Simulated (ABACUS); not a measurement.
Runs of ABACUS 3.10.1 on CaS (Oldhamite). It takes space group Fm-3m (No. 225, cubic). Conventional cell: a = 5.686 Å, b = 5.686 Å, c = 5.686 Å, α = 90.00°, β = 90.00°, γ = 90.00°. Around Ca (site symmetry m-3m) lie 6 S at 2.84 Å. S (site symmetry m-3m) has 6 Ca at 2.84 Å as nearest neighbours. 

```tsv
task	potentials or basis	cell	gap on the mesh (eV)	pressure (GPa)	V0 of scaled cells (Å³/atom)	B0 (GPa)
single point	PseudoDojo NC SR 0.4.1 PBE standard, DZP LCAO (the cutoffs set its grid)	atoms moved at random, drawn with an rms of 0.05 Å	2.33	1.4	-	-
equation of state	PseudoDojo NC SR 0.4.1 PBE standard, TZDP LCAO (the cutoffs set its grid)	as given	-	-	(a)	57
single point	PseudoDojo NC SR 0.4.1 PBE standard, TZDP LCAO (the cutoffs set its grid)	as given	2.35	0.8	-	-
single point	PseudoDojo NC SR 0.4.1 PBE standard, DZP LCAO (the cutoffs set its grid)	as given	(b)	1.3	-	-
equation of state	PseudoDojo NC SR 0.4.1 PBE standard, DZP LCAO (the cutoffs set its grid)	as given	-	-	23.50	57
```

Alike in all rows: level PBE; no spin polarisation; k mesh 8 × 8 × 8; cutoff (eV) 1361; smearing fermi-dirac 0.05 eV.

Problem. Fill in the values left out.

Solution. (a) 23.29; (b) 2.32.

Caveats: the atomic orbitals were generated for these runs and aren't a published set; the basis of atomic orbitals isn't converged, which shifts pressures, moduli and gaps.

A k mesh can miss the band edges.

Wall times with 2 atoms in the input: PBE single point (3 runs), 6.9 to 15 s each; PBE equation of state (2 runs), 41 to 99 s each. They ran on 4 MPI ranks of AMD EPYC 7B13 (Zen 3). Launch command: `OMP_NUM_THREADS=1 mpirun -np 4 abacus > log`. This isn't a like-for-like benchmark. The hosts were shared with other jobs.
